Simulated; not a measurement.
Space group Pm-3m (No. 221). a = 3.719 Å, b = 3.719 Å, c = 3.719 Å, α = 90.00°, β = 90.00°, γ = 90.00°
| atom | site | symmetry | x | y | z |
| --- | --- | --- | --- | --- | --- |
| Al | 1a | m-3m | 0.0000 | 0.0000 | 0.0000 |
| Co | 3c | 4/mm.m | 0.0000 | 0.5000 | 0.5000 |
| C | 1b | m-3m | 0.5000 | 0.5000 | 0.5000 |

Equation of state of this AlCo3C structure (not necessarily the ground state), with shape and atoms relaxed at each volume where symmetry leaves them free. It has no gap at any of these volumes. Method: DFT PBE, scalar-relativistic, plane waves, PAW.

Plane waves to 420 eV, a k mesh through Γ of 10×10×10 on the computed 5-atom cell and Gaussian smearing (0.10 eV); no spin polarisation.

| V (Å³/atom) | E − E(largest V) (meV/atom) | P (GPa) |
| --- | --- | --- |
| 9.050 | 72.00 | 39.46 |
| 9.359 | 8.32 | 27.06 |
| 9.668 | -33.31 | 16.54 |
| 9.976 | -56.26 | 7.60 |
| 10.285 | -63.31 | -0.01 |
| 10.593 | -56.84 | -6.47 |
| 10.902 | -38.89 | -11.96 |
| 11.313 | 0.00 | -18.02 |

**Question.** Fit a third-order Birch–Murnaghan equation to E(V).

**Answer.** V0 = 10.28 Å³/atom, B0 = 233 GPa, B0' = 4.4.

Wall times with 5 atoms in the input, where recorded: PBE single point (7 runs), 3.5 to 5 s each; PBE cell relaxation, 21 s. They ran on one thread (processor not recorded). Each time covers all that its run computed. The program was a development build.
